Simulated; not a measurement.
# RuTe2 (Te2Ru-type): one cell under locks on the spin (series 2), part 2 of 2

Task: run RuTe2 (Te2Ru-type) at one cell with the spin set up in several ways. Cell and atoms stay fixed.

DFT LDA+U (U_eff = 7 eV on Ru d), plane waves, PAW. Earlier steps stand in the parts before.

**7. Antiferromagnetic start, free**

Input file input.yaml:

```yaml
crystal:
  lattice:
    - [5.29150005, 0.0, 0.0]
    - [0.0, 6.40430006, 0.0]
    - [0.0, 0.0, 4.01180004]
  atoms:
    - { symbol: Te, position: [0.2181, 0.3676, 0.0] }
    - { symbol: Te, position: [0.7819, 0.6324, 0.0] }
    - { symbol: Te, position: [0.7181, 0.1324, 0.5] }
    - { symbol: Te, position: [0.2819, 0.8676, 0.5] }
    - { symbol: Ru, position: [0.0, 0.0, 0.0], spin: 4.0 }
    - { symbol: Ru, position: [0.5, 0.5, 0.5], spin: -4.0 }
basis:
  ecutwfc: 420
  ecutrho_ratio: 4
kpoints:
  mp_grid: { grid: [4, 3, 5] }
hamiltonian:
  xc: lda
  hubbard:
    sites:
      - { site: 4, l: d, u_eff: 7.0, starting_ns: [{ spin: up, occupation_matrix: s4up }, { spin: down, occupation_matrix: s4down }] }
      - { site: 5, l: d, u_eff: 7.0, starting_ns: [{ spin: up, occupation_matrix: s5up }, { spin: down, occupation_matrix: s5down }] }
    occupation_matrices:
      s4up:
        matrix:
          - [0.97, 0.0, 0.0, 0.0, 0.0]
          - [0.0, 0.22973, 0.39403, 0.0, 0.0]
          - [0.0, 0.39403, 0.76027, 0.0, 0.0]
          - [0.0, 0.0, 0.0, 0.97, 0.0]
          - [0.0, 0.0, 0.0, 0.0, 0.97]
      s4down:
        matrix:
          - [0.02, 0.0, 0.0, 0.0, 0.0]
          - [0.0, 0.02, 0.0, 0.0, 0.0]
          - [0.0, 0.0, 0.02, 0.0, 0.0]
          - [0.0, 0.0, 0.0, 0.02, 0.0]
          - [0.0, 0.0, 0.0, 0.0, 0.02]
      s5up:
        matrix:
          - [0.02, 0.0, 0.0, 0.0, 0.0]
          - [0.0, 0.02, 0.0, 0.0, 0.0]
          - [0.0, 0.0, 0.02, 0.0, 0.0]
          - [0.0, 0.0, 0.0, 0.02, 0.0]
          - [0.0, 0.0, 0.0, 0.0, 0.02]
      s5down:
        matrix:
          - [0.97, 0.0, 0.0, 0.0, 0.0]
          - [0.0, 0.22973, -0.39403, 0.0, 0.0]
          - [0.0, -0.39403, 0.76027, 0.0, 0.0]
          - [0.0, 0.0, 0.0, 0.97, 0.0]
          - [0.0, 0.0, 0.0, 0.0, 0.97]
    ns_hold: { iters: 8 }
scf:
  occupations: { method: gaussian, width: 0.05 }
  lower_state_search: "off"
  max_iter: 150
output:
  forces: true
  stress: true
  eigenvalues: true
  populations: true
  hubbard: { sites: [{ site: 4, l: d }, { site: 5, l: d }] }
  write_density: true
  write_potential: true
  elf: true
  volumetric_format: npy
magnetization:
  spin_polarized: true
```

The typed matrices put 0.97 on the chosen orbitals and 0.02 on the others, and are held for 8 cycles.

On the command line:

```
$ dft run input.yaml --threads 4 --pin off --max-ram 6144MiB --backend cpu --events-out ev --progress --plain --runs-dir out
```

Log:

```text
Warning: RAYON_NUM_THREADS=4 ignored (pool sized by the plan → 4); use --threads N
Te: projections on atomic orbitals take those of the free atom [Kr] 4d10 5s2 5p4, of charge +0.00 (hamiltonian.pseudopotentials.projection_atoms); the dataset's partial waves leave at most 7.8e-6 of an orbital's norm unspanned inside its sphere
Ru: projections on atomic orbitals take those of the free atom [Ar 3d10] 4s2 4p6 4d7 5s1, of charge +0.00 (hamiltonian.pseudopotentials.projection_atoms); the dataset's partial waves leave at most 8.1e-6 of an orbital's norm unspanned inside its sphere
Engine: dft, x86_64-unknown-linux-gnu
Pseudopotentials: kind: paw
Pseudopotential: Te, paw, valence charge 16, recommended cutoff 420 eV (normal), Te.paw
Pseudopotential: Ru, paw, valence charge 16, recommended cutoff 420 eV (normal), Ru.paw
Functional definition: SPW92
  exchange = slater_x
  correlation = pw_c
Crystal: 6 atoms, lattice volume = 135.953 Å³
Basis set: ecut = 420 eV, 2665 PW (Γ)
Bands: 63, of which v1, the nominal top of the filled ones, is band 48 counted from 1 (47 counted from 0)
Symmetry: 4 space group operations
Space group: P2/m (ITA 10), of the structure as read, at distance tolerance 5.1e-5 Å
Magnetic group: BNS 58.397 (UNI 495), of the structure as read, at distance tolerance 5.1e-5 Å
k-points: 21 of 60
Non-local potential: Te, projectors of the file, l = 0: 2, l = 1: 2, l = 2: 2, l = 3: 2
Non-local potential: Ru, projectors of the file, l = 0: 3, l = 1: 2, l = 2: 2, l = 3: 1
PAW form: soft (Blöchl's): semilocal exchange-correlation on the pseudo side does not see the compensation charge
PAW frozen core: Te, regenerated for the run's functional, and the local potential with it (the file was generated under x = pbe(κ = 0.804, μ = 0.2195149727645171), c = pbe(β = 0.06672455060314922))
PAW frozen core: Ru, regenerated for the run's functional, and the local potential with it (the file was generated under x = pbe(κ = 0.804, μ = 0.2195149727645171), c = pbe(β = 0.06672455060314922))
PAW one-centre angular grid: Te, 590 points (default); XC on 64 Gauss nodes
PAW one-centre angular grid: Ru, 590 points (default); XC on 64 Gauss nodes
Initial density: superposition of atomic densities (chi_scale 0.1, normalization cell)
Starting moments: Σ|m| = 8 μB on 2 of 6 sites
Starting magnetic order: altermagnet, d-wave, planar spin-momentum locking; spin-degenerate planes through Γ normal to [0 1 0], [1 0 0] of the run's lattice
Initial wavefunctions: pseudopotential atomic-orbital guess
Functional: x = slater, c = lda
SCF iter   1: F=—  HF=-38804.695309 eV  |F-HF|=—  |Δ(HF+E_count)|=         —  Δρ=7.17e-2 (↑7.17e-2 ↓7.17e-2)  dr2=2.90e1  dr2_m=2.60e0  M=0.000 μB ∫|m|=6.814 μB  β_m=0.30  ethr=3.10e-3  ⟨swp⟩=6.4  Hψ=10495  notcnv=0  defer=89
preconditioner: auto → Kerker (q_TF=auto, 2.575 Å⁻¹)  [metal: Δε(μ)=0.052 eV  Ē_g=10.792 eV  σ=0.050 eV  W_gap=0.50  n_scr=42 (ndim 8)  ℏωp=20.1 eV  f_vac=0.000  D(μ)=1.83/eV (n_scr^D=8)]
spin=Collinear: Kerker preconditioning applied to the charge; magnetization (m = ρ↑ − ρ↓) channel mixes plain (no charge-response kernel on spin).
SCF iter   2: F=—  HF=-38800.795656 eV  |F-HF|=—  |Δ(HF+E_count)|=    3.90e0  Δρ=4.11e-2 (↑4.11e-2 ↓4.11e-2)  dr2=4.37e0  dr2_m=1.43e0  M=0.000 μB ∫|m|=6.192 μB  β_m=0.30  ethr=3.10e-3  ⟨swp⟩=3.0  Hψ=5409  notcnv=0  defer=348
preconditioner: auto → Resta (q_TF=auto, 2.575 Å⁻¹)  ε∞=4.6  [insulator: Δε(μ)=0.073 eV  Ē_g=10.633 eV  σ=0.050 eV  W_gap=0.54  n_scr=42 (ndim 8)  ℏωp=20.1 eV  f_vac=0.000  D(μ)=3.67/eV (n_scr^D=28)  ε∞_Penn≈4.6]
spin=Collinear: Resta preconditioning applied to the charge; magnetization (m = ρ↑ − ρ↓) channel mixes plain (no charge-response kernel on spin).
SCF iter   3: F=—  HF=-38800.396240 eV  |F-HF|=—  |Δ(HF+E_count)|=   3.99e-1  Δρ=3.55e-2 (↑3.55e-2 ↓3.55e-2)  dr2=7.07e-1  dr2_m=1.41e0  M=0.001 μB ∫|m|=5.276 μB  β_m=0.30  ethr=3.10e-3  ⟨swp⟩=2.8  Hψ=3986  notcnv=0  defer=330
SCF iter   4: F=—  HF=-38800.771956 eV  |F-HF|=—  |Δ(HF+E_count)|=   3.76e-1  Δρ=2.44e-2 (↑2.43e-2 ↓2.44e-2)  dr2=2.32e0  dr2_m=4.36e-1  M=-0.002 μB ∫|m|=5.825 μB  β_m=1.00  ethr=7.37e-4  ⟨swp⟩=3.0  Hψ=4915  notcnv=0  defer=330
SCF iter   5: F=—  HF=-38800.642901 eV  |F-HF|=—  |Δ(HF+E_count)|=   1.29e-1  Δρ=1.16e-2 (↑1.16e-2 ↓1.14e-2)  dr2=9.60e-2  dr2_m=1.53e-1  M=0.004 μB ∫|m|=5.081 μB  β_m=0.30  ethr=7.37e-4  ⟨swp⟩=3.0  Hψ=4916  notcnv=0  defer=334
SCF iter   6: F=—  HF=-38800.674843 eV  |F-HF|=—  |Δ(HF+E_count)|=   3.19e-2  Δρ=9.94e-3 (↑9.28e-3 ↓9.94e-3)  dr2=7.98e-2  dr2_m=1.04e-1  M=-0.012 μB ∫|m|=4.987 μB  β_m=0.30  ethr=1.00e-4  ⟨swp⟩=1.4  Hψ=2404  notcnv=0  defer=334
Mixer restart at iter 6: flushing history
spin-set hold released at iteration 6 (site moments contracting): the magnetisation degrees of freedom join the quasi-Newton model from the next iteration; the mixer history was flushed
SCF iter   7: F=—  HF=-38800.689727 eV  |F-HF|=—  |Δ(HF+E_count)|=   1.49e-2  Δρ=7.30e-3 (↑7.30e-3 ↓5.89e-3)  dr2=1.45e-2  dr2_m=5.07e-2  M=0.027 μB ∫|m|=4.994 μB  β_m=0.53  ethr=8.31e-5  ⟨swp⟩=2.0  Hψ=3128  notcnv=0  defer=334
SCF iter   8: F=—  HF=-38800.741817 eV  |F-HF|=—  |Δ(HF+E_count)|=   5.21e-2  Δρ=1.33e-2 (↑3.71e-3 ↓1.33e-2)  dr2=7.11e-1  dr2_m=5.74e-2  M=-0.297 μB ∫|m|=4.823 μB  β_m=0.32  ethr=1.51e-5  ⟨swp⟩=2.0  Hψ=4574  notcnv=0  defer=337  recentre
SCF iter   9: F=—  HF=-38800.722060 eV  |F-HF|=—  |Δ(HF+E_count)|=   1.98e-2  Δρ=8.26e-3 (↑8.26e-3 ↓1.35e-3)  dr2=1.81e-1  dr2_m=2.65e-2  M=0.144 μB ∫|m|=4.831 μB  β_m=0.21  ethr=1.51e-5  ⟨swp⟩=2.0  Hψ=4821  notcnv=0  defer=335
[... 12 lines left out ...]
SCF iter  21: F=—  HF=-38817.339283 eV  |F-HF|=—  |Δ(HF+E_count)|=   6.75e-4  Δρ=1.99e-4 (↑1.99e-4 ↓1.41e-4)  dr2=1.68e-4  dr2_m=1.55e-5  M=0.000 μB ∫|m|=0.018 μB  β_m=1.00  ethr=1.95e-7  ⟨swp⟩=2.9  Hψ=4534  notcnv=0  defer=360
SCF iter  22: F=—  HF=-38817.339378 eV  |F-HF|=—  |Δ(HF+E_count)|=   9.49e-5  Δρ=7.02e-5 (↑7.02e-5 ↓6.52e-5)  dr2=1.09e-5  dr2_m=3.35e-6  M=0.000 μB ∫|m|=0.010 μB  β_m=1.00  ethr=1.75e-7  ⟨swp⟩=2.1  Hψ=3942  notcnv=0  defer=360
SCF iter  23: F=—  HF=-38817.339392 eV  |F-HF|=—  |Δ(HF+E_count)|=   1.43e-5  Δρ=2.95e-5 (↑2.62e-5 ↓2.95e-5)  dr2=6.68e-7  dr2_m=8.00e-7  M=0.000 μB ∫|m|=0.005 μB  β_m=1.00  ethr=1.14e-8  ⟨swp⟩=2.1  Hψ=4157  notcnv=0  defer=360
SCF iter  24: F=—  HF=-38817.339398 eV  |F-HF|=—  |Δ(HF+E_count)|=   5.80e-6  Δρ=1.19e-5 (↑1.19e-5 ↓1.09e-5)  dr2=5.62e-7  dr2_m=6.72e-8  M=0.000 μB ∫|m|=0.001 μB  β_m=1.00  ethr=6.96e-10  ⟨swp⟩=3.0  Hψ=4476  notcnv=0  defer=360
SCF iter  25: F=—  HF=-38817.339398 eV  |F-HF|=—  |Δ(HF+E_count)|=   4.57e-7  Δρ=4.82e-6 (↑4.82e-6 ↓4.71e-6)  dr2=1.39e-7  dr2_m=6.27e-9  M=0.000 μB ∫|m|=0.000 μB  β_m=1.00  ethr=5.86e-10  ⟨swp⟩=2.1  Hψ=4206  notcnv=0  defer=360
iter 26 did not close the SCF: its close was put off for a magnetic moment that had not settled (scf_convergence_deferred on its scf_iter line)
SCF iter  26: F=-38817.339398 eV  HF=-38817.339398 eV  |F-HF|=2.44e-8  |Δ(HF+E_count)|=   2.80e-8  Δρ=2.42e-6 (↑1.83e-6 ↓2.42e-6)  dr2=3.38e-8  dr2_m=1.52e-9  M=0.000 μB ∫|m|=0.000 μB  β_m=1.00  ethr=1.04e-10  ⟨swp⟩=16.3  Hψ=19948  notcnv=0
iter 27 did not close the SCF: its close was put off for a magnetic moment that had not settled (scf_convergence_deferred on its scf_iter line)
SCF iter  27: F=-38817.339398 eV  HF=-38817.339398 eV  |F-HF|=1.32e-9  |Δ(HF+E_count)|=   2.58e-9  Δρ=7.71e-7 (↑7.71e-7 ↓7.57e-7)  dr2=5.37e-10  dr2_m=5.92e-10  M=0.000 μB ∫|m|=0.000 μB  β_m=1.00  ethr=3.52e-11  ⟨swp⟩=6.1  Hψ=13815  notcnv=0
SCF iter  28: F=-38817.339398 eV  HF=-38817.339398 eV  |F-HF|=1.31e-10  |Δ(HF+E_count)|=   3.91e-9  Δρ=3.01e-7 (↑2.95e-7 ↓3.01e-7)  dr2=1.14e-10  dr2_m=8.94e-11  M=0.000 μB ∫|m|=0.000 μB  ethr=1.00e-12  ⟨swp⟩=5.0  Hψ=13610  notcnv=0
WARN: the starting moments were not kept: the SCF closed with an absolute magnetisation of 3.7e-5 μB, where they sum to 8 μB in size (2 sites). That is at most 0.1 of that sum. Measured as dr2_m measures the in/out step, that magnetisation stands 3.0e-10 eV from none, at or under the dr2_threshold of 1.0e-7 eV: it is no larger than a step whose dr2_m would equal this threshold. The system may hold no moment; this SCF shows only that its start led to no more than that. To try another start: raise the starting moments (crystal.atoms[].spin, magnetization.per_species, magnetization.initial_magnetization, or on a non-collinear deck that types none of these the spinor_matrix: blocks that start its atoms; where the total moment is fixed, keep their sum and leave initial_magnetization as it is; typed ones take the place of any that the run laid by itself, positive ones on a crystal's lanthanoids without a Hubbard term where scf.initial_density.shell_occupations: [] is typed) or, if the notice of its spin-set hold's release reads "site moments contracting" or "site moments show no strong build", lengthen the hold (scf.mixing.spin_hold: { on: { confirm: 4 } }). Each may lead to a state that holds a moment. A second SCF, from the converged charge density, with the starting moments and any scf.initial_density.shell_occupations laid on it anew, would have followed, and was not run: the deck does not ask for one (magnetization.retry_lost_moments is false, the default). To let it run, set magnetization.retry_lost_moments: true and run the deck again, where that key's refused combinations let it; where memory then withholds it, that run's warning says so.
WARN: hamiltonian.hubbard: on 4 of 4 specified blocks the occupation matrix of this SCF's result fails the test of the specified filling. At site 4 ↑ (sites count from 0 in the list of atoms of the cell that this SCF solves) the least filled combination of the orbitals specified full has occupation 0.540, and the fullest combination of the orbitals specified empty has occupation 0.480; the filling counts as kept where the first is at least 0.75 and exceeds the second by more than 0.25. The same holds at site 4 ↓, site 5 ↑, site 5 ↓. The state of this SCF's result may not hold the specified filling, though these bounds can also misjudge a state that does. This warning does not say which state is lower in energy, or whether the specified filling is a self-consistent state at all; see hamiltonian.hubbard.sites[].starting_ns, Limitations, and scf.initial_density.shell_occupations in the input reference
SCF 1 converged in 28 iterations: F = -38817.339398 eV  dr2 = 1.14e-10
SCF converged after 28 iterations
Magnetization: 0.0000 μB (48.0000 up, 48.0000 down)
Absolute magnetization: 0.0000 μB (∫|ρ↑−ρ↓|, with the PAW one-centre terms)
Spin contamination: 0.0000 ħ² per cell (⟨S²⟩ above its minimum at these occupations)
Per-site moments (μB) at R_I (Å): [(7.113944851708942e-7, 1.0815248836411018), (7.113944849931096e-7, 1.0815248836411018), (-1.072414633699063e-6, 1.0815248836411018), (-1.0724146337480935e-6, 1.081524883641102), (4.200798697945731e-6, 1.0815248836411018), (-2.9861443495464365e-6, 1.0815248836411018)]
Free energy (F): -38817.339398 eV
Harris-Foulkes:  -38817.339398 eV  (|F-HF|=1.31e-10)
Internal energy: -38817.339398 eV  (E = F + TS)
E sigma→0 (E₀):  -38817.339398 eV
Fermi energy:    14.006632 eV
--- Per-component energies (eV) ---
  E_band       = -1159.404295
  E_kinetic    = 1773.315155
  E_local      = -7773.748381  (includes V_loc(G=0)·N_el)
  E_nonlocal   = -512.149935
  E_hartree    = 4141.581120
  E_xc         = -878.738210
  E_vxc        = -903.159484  (∫ρ·V_xc dr)
  E_hubbard    = 9.139693  (on-site DFT+U / exact-exchange correction)
  E_vhub       = -35.703178  (the Hubbard potential's part of the band-sum identity)
  E_paw        = -24730.670761  (= ΣΔE_a)
  E_vpaw       = -1991.120028  (= ΣTr[D̂ρ^β])
  E_aug_tail   = -0.001145  (compensation charges beyond the density's cutoff)
  E_ewald      = -10849.924949
  E_core_change = 3.858015  (= ΣΔE_core)
  E_smearing   = -0.000000  (= −TS)
  E_closure    = 0.000000  (closes the sum)
  Σ components = -38817.339398   (vs F -38817.339398, Δ=0.00e0)
--- Specified on-site occupations, and those of the state reported ---
  electrons in the specified blocks: 8.0000 specified, 15.4236 found
  site 4 (l=d) ↓: largest change of an orbital's occupation 0.9453; electrons 0.1000 specified, 3.8559 found; spectral distance 1.7467
  site 5 (l=d) ↑: largest change of an orbital's occupation 0.9453; electrons 0.1000 specified, 3.8559 found; spectral distance 1.7467
  site 4 (l=d) ↑: largest change of an orbital's occupation 0.4602; electrons 3.9000 specified, 3.8559 found; spectral distance 0.6317
  site 5 (l=d) ↓: largest change of an orbital's occupation 0.4602; electrons 3.9000 specified, 3.8559 found; spectral distance 0.6317
--- Forces (eV/Å), atoms counted from 1 ---
  atom   1  Te    -0.33883459     0.20400444     0.00000000
  atom   2  Te     0.33883459    -0.20400444    -0.00000000
  atom   3  Te    -0.33883453    -0.20400694     0.00000000
  atom   4  Te     0.33883453     0.20400694    -0.00000000
  atom   5  Ru     0.00000000     0.00000000     0.00000000
  atom   6  Ru    -0.00000000     0.00000000    -0.00000000
  max |Σ_I F_I| component: 5.55e-17 eV/Å
--- Stress (GPa, compression-positive) ---
       -2.915204       0.000001       0.000000
        0.000001      -2.182894      -0.000000
        0.000000      -0.000000      -0.695189
  P = ⅓ Tr σ = -1.9311 GPa (-19.311 kbar)
--- Band table (eV; the first three rows and the last of 42) ---
  k-point 0 ↑: bands = ["-57.2967", "-57.2966", "-27.5000", "-27.4950", "-27.4671", "-27.4635", "-27.4333", "-27.4329", "-23.5997", "-23.5950", "-23.5184", "-23.5127", "-23.4967", "-23.4948", "-23.4934", "-23.4912", "-23.4886", "-23.4839", "-23.4662", "-23.4628", "-23.3682", "-23.3648", "-23.3630", "-23.3590", "-23.3459", "-23.3452", "-23.3426", "-23.3412", "-0.2187", "1.5944", "2.8080", "3.3759", "6.6878", "7.7189", "8.0115", "9.2630", "9.7143", "9.7241", "10.0047", "10.1932", "10.6853", "10.6945", "10.8142", "10.9564", "11.2153", "11.3345", "11.7332", "13.2976", "14.8144", "14.8993", "16.2822", "17.3393", "17.8314", "17.8426", "18.1533", "18.4499", "19.8039", "20.1732", "20.2088", "21.1872", "21.2578", "21.6656", "23.4862"]
[... 3 lines left out ...]
Occupation matrices written to <dir>
--- Löwdin populations: 6 sites ---
  site symbol       q [e]    m [muB]
     0     Te     15.7416     0.0000
     1     Te     15.7416     0.0000
     2     Te     15.7416    -0.0000
     3     Te     15.7416    -0.0000
     4     Ru     16.3134     0.0000
     5     Ru     16.3134    -0.0000
  spilling = 0.004236 (of n_electrons = 96.000000)
--- Occupation matrices: 2 shells (run DFT+U table (all-electron-ortho-atomic); ε = 1.11e-3) ---
  Ru4 d_4D: site group C2h (2/m)
  Ru4 d_4D up     Tr n = 3.8559  λ = 0.480 0.540 0.935 0.935 0.965  [xz 0.78 Bg(1.00) | xy 0.51 Ag(1.00) | 2× yz 0.39 Ag(0.50) | z2 0.74 Ag(1.00)]
  Ru4 d_4D dn     Tr n = 3.8559  λ = 0.480 0.540 0.935 0.935 0.965  [xz 0.78 Bg(1.00) | xy 0.51 Ag(1.00) | 2× yz 0.39 Ag(0.50) | z2 0.74 Ag(1.00)]
  specified occupation → Ru4 d_4D up: matrix, ‖Δ‖_F = 0.6317, Tr Δ = +0.0441, displaced = 0.4823, d_λ = 0.6317; orbital distance = 0.0002
  specified occupation → Ru4 d_4D dn: matrix, ‖Δ‖_F = 1.7467, Tr Δ = -3.7559, displaced = 1.8779, d_λ = 1.7467; orbital distance = 0.0000
  Ru5 d_4D: site group C2h (2/m)
  Ru5 d_4D up     Tr n = 3.8559  λ = 0.480 0.540 0.935 0.935 0.965  [xz 0.78 Bg(1.00) | xy 0.51 Ag(1.00) | 2× yz 0.39 Ag(0.50) | z2 0.74 Ag(1.00)]
  Ru5 d_4D dn     Tr n = 3.8559  λ = 0.480 0.540 0.935 0.935 0.965  [xz 0.78 Bg(1.00) | xy 0.51 Ag(1.00) | 2× yz 0.39 Ag(0.50) | z2 0.74 Ag(1.00)]
  specified occupation → Ru5 d_4D up: matrix, ‖Δ‖_F = 1.7467, Tr Δ = -3.7559, displaced = 1.8779, d_λ = 1.7467; orbital distance = 0.0000
  specified occupation → Ru5 d_4D dn: matrix, ‖Δ‖_F = 0.6317, Tr Δ = +0.0441, displaced = 0.4823, d_λ = 0.6317; orbital distance = 0.0002
  Tr n, λ and their labels are of the run-group-symmetrised matrices; stabiliser: 16 of 16 elements of G0×{1,Θ} (closed), max defect 2.1e-5 at τ = 2.4e-4
```

It took 19 s on 4 threads of Intel Xeon at 2.70GHz, shared host; peak memory 0.76 GiB.

Result: a gap on the mesh of 0.63 eV, pressure -1.9 GPa, no moment over 0.05 μB in any sphere, largest force component 0.34 eV/Å, 4 symmetry operations imposed. The program reports that the typed filling wasn't kept.

The shells' filling, with natural orbitals sorted by occupation:

| shell | channel | electrons | over 0.8 | 0.2 to 0.8 | under 0.2 |
| --- | --- | --- | --- | --- | --- |
| Ru 4d (atom 5) | up | 3.86 | 3 | 2 | 0 |
| Ru 4d (atom 5) | down | 3.86 | 3 | 2 | 0 |

Density in a lattice plane of the grid's cell (edges 5.29 and 6.40 Å, at 0.000 of the third edge), which holds Te and Ru.

Ten even steps from '0' (0.03 e/Å³) to '9' (15.13 e/Å³):
```
55300000000000000024
22100000000000000011
00000000000000000000
00000000000000000000
00000000000000011000
00000000000000245310
00000000000001599620
00000000000001489510
00000000000000133200
00000000000000000000
00023310000000000000
00159841000000000000
00269951000000000000
00135420000000000000
00001100000000000000
00000000000000000000
00000000000000000000
21100000000000000012
54200000000000000035
66410000000000000146
```
Columns run along the first of these edges and rows up along the second, over one cell in 20 and 20 even steps from the bottom left corner. Atoms in the plane (fractional): Te at (0.22, 0.37), Te at (0.78, 0.63), Ru at (0.00, 0.00).

ELF in the same plane.

Ten even steps from '0' (0.01) to '9' (0.71):
```
79974321000001334788
89853321000002343346
45533211000024676422
43332110000146778875
64211000001456655678
75200000002565310256
65210000013564100035
76533332113564100036
98766665312466422357
98765666532356665678
97532246642135666678
76300014653112333356
65300014653100000125
76520135652000000025
68765566541000001124
45788776410000112333
42246764200001123355
86433432000001233589
78874331000001234799
16995331000001335996
```
Columns run along the first of these edges and rows up along the second, over one cell in 20 and 20 even steps from the bottom left corner. Atoms in the plane (fractional): Te at (0.22, 0.37), Te at (0.78, 0.63), Ru at (0.00, 0.00).

Both are smooth fields of the valence electrons: close to the nuclei they are not physical.

Maxima of ELF outside the ion cores: 0.71 on the Te–Te line, 1.4 Å from Te; 0.66 beside Te, off the lines to its neighbours, 1.2 Å from Te; 0.66 on the Te–Ru line, 1.2 Å from Te.

**8. Results**

The summary covers parts 1 to 2.

Energies count from the lowest free state and have the smearing extrapolated to zero.

| start | energy (meV/atom) | gap (eV) | pressure (GPa) | largest moment (μB) | SCF cycles | time |
| --- | --- | --- | --- | --- | --- | --- |
| antiferromagnetic site moments held at first, then free (earlier series) | 0.0 | 0.63 | -1.9 | 0.00 | 91 | 3.1 min |
| ferromagnetic start, free, default search | 0.0 | 0.63 | -1.9 | 0.00 | 52 | 91 s |
| ferrimagnetic site moments held at first, then free | 0.0 | 0.63 | -1.9 | 0.00 | 68 | 83 s |
| antiferromagnetic start, free | 0.0 | 0.63 | -1.9 | 0.00 | 28 | 19 s |
| no spin polarisation | 0.0 | 0.63 | -1.9 | 0.00 | 9 | 4.6 s |
| total moment locked, 2.00 μB per cell [held] | 272.5 | metal | 0.7 | 0.67 | 13 | 12 s |
| total moment locked, 4.00 μB per cell [held] | 342.5 | metal | 10.1 | 1.62 | 20 | 15 s |

The 4 free runs end within about 1 meV/atom of each other. The run with the program's default settings reaches the lowest one found. So large a U on a 4d or 5d shell is far over usual values; moments found here can be its artefacts. Spin polarisation gains nothing here. The cheapest of the held states, «total moment locked, 2.00 μB per cell», lies +273 meV/atom from the lowest free state; part of that can come from another filling of the orbitals. The lowest state found need not be the ground state, and the geometry wasn't relaxed for any of them.
